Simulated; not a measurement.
A sound run on Ir (Fm-3m), total moment held at 0.5 μB (DFT, PBE, all-electron LAPW, scalar-relativistic):

```yaml
crystal:
  lattice:
    - [0.0, 1.9156, 1.9156]
    - [1.9156, 0.0, 1.9156]
    - [1.9156, 1.9156, 0.0]
  atoms:
    - { symbol: Ir, position: [0.0, 0.0, 0.0], spin: 0.5 }
magnetization:
  spin_polarized: true
  initial_magnetization: 0.5
  spin_locking: { lock_magnetization: hard }
kpoints:
  mp_grid: { grid: [15, 15, 15] }
scf:
  occupations: { method: fermi_dirac, width: 0.03 }
  lower_state_search: "off"
hamiltonian:
  xc: pbe
  pseudopotentials: { kind: all_electron, lapw: { basis_error: 0.001 } }
output:
  forces: true
  stress: true
  eigenvalues: false
```

It converged in 7 iterations. Site moments (μB): Ir 0.49. Cell moment 0.50 μB. Pressure 14.36 GPa.

The input is then changed, output keys apart:

```diff
-  mp_grid: { grid: [15, 15, 15] }
+  mp_grid: { grid: [15, 15, 15], shift: [0.5, 0.5, 0.5] }
+  convergence: { dr2_threshold: 1.0e-06 }
```

Q: What happens?

A: The calculation finished and met its thresholds. Free energy -485025.8718 eV against -485025.8646 eV, cell moment 0.50 μB, pressure 14.21 GPa.
```
Warning: crystal.symmetry: narrowed to the stabiliser of the k-point mesh — unitary ops 48 → 12; excluded 36 operations that carry a point of the 15×15×15 mesh (shift [0.5, 0.5, 0.5]) off the mesh (the run samples exactly the mesh kpoints.mp_grid names, as under crystal.symmetry.detect: false, and its converged state has the mesh's symmetry, not the crystal's; ε∞, the Born charges and the force co …
Warning: scf.convergence.dr2_threshold = 1e-6 eV is looser than this run's default, which is 1e-7 eV or tighter. The error in the forces grows as the threshold's square root, so leave the key out unless less accurate forces are enough
Warning: output.stress: scf.convergence.dr2_threshold = 1e-6 eV is looser than the 1e-7 eV advised for a printed stress on datasets or a basis made for the crystal, by an estimate of what a threshold leaves in their stress. Set scf.convergence.dr2_threshold to 1e-7 eV or tighter
settings of this run that can trade accuracy for cost: output.eigenvalues: false. Do not mix this run's numbers with those of runs without the same settings; the input reference describes each key
LAPW: plane waves up to 8.639 Å⁻¹, error target 1.0e-3 eV per atom; small_component_spin mean_spin; Ir in spheres of 1.355 Å, 41 of its electrons in bands, Dirac shells [] (how accurate: hamiltonian.pseudopotentials.lapw.basis_error, Limitations)
Engine: dft
Pseudopotentials: kind: all_electron
Pseudopotential: Ir, LAPW, valence charge 41, lapw/all_electron/scalar/gaussian/Ir, Koelling and Harmon's equation, gaussian nucleus
Functional definition: PBE
  parameter kappa = 0.804
  parameter beta = 0.06672455060314922
  exchange = pbe_x(kappa = kappa, mu = beta*pi^2/3)
  correlation = pbe_c(beta = beta)
Crystal: 1 atoms, lattice volume = 14.059 Å³
Basis set: ecut = 284.34359079152017 eV, 169 PW (Γ), exchange–correlation at level 2
Bands: 25, of which v1, the nominal top of the filled ones, is band 21 counted from 1 (20 counted from 0)
Symmetry: 12 space group operations
k-points: 344 of 3375
Non-local potential: Ir, projectors of the file, none
[...]
  E_band       = -2854.992274
  E_kinetic    = 548829.320395
  E_xc         = -9475.833880
  E_electrostatic = -1024379.354819  (all electrons and nuclei)
  E_smearing   = -0.003448  (= −TS)
  E_closure    = 0.000000  (closes the sum)
  E_atoms      = -485016.743210  (free atoms, spherical and without spin; not in F)
  Σ components = -485025.871751   (vs F -485025.871751, Δ=0.00e0)
  Basis errors (estimates in eV, not in F): energy 2.4e-4 per atom: plane waves 2.0e-4 (9.8e-5 summed), levels above the bands 6.2e-166, relativity 8.3e-8, radial functions 4.0e-5, core shells 4.2e-7; eigenvalues (radial functions only) 2.8e-6; not estimated: angular momenta, meshes, grids; target (lapw.basis_error) 1.0e-3; muffin-tin radii Ir 1.355 Å
--- Forces (eV/Å), atoms counted from 1 ---
  atom   1  Ir    -0.00000000     0.00000000    -0.00000000
  max |Σ_I F_I| component: 6.57e-32 eV/Å
--- Stress (GPa, compression-positive) ---
       14.213624      -0.086376      -0.086376
       -0.086376      14.213624      -0.086376
       -0.086376      -0.086376      14.213624
  P = ⅓ Tr σ = 14.2136 GPa (142.136 kbar)
settings of this run that can trade accuracy for cost: output.eigenvalues: false. Do not mix this run's numbers with those of runs without the same settings; the input reference describes each key
```

Time and hardware: of two timed runs behind this, the shorter took 28 s of wall time and the longer 80 s, on one thread of Arm Neoverse V1. Launch command: `dft run input.yaml --threads 1 --pin off --max-ram 3072MiB --backend cpu --events-out ev --progress --plain --runs-dir out`. The hosts were shared with other jobs. The program was a development build.
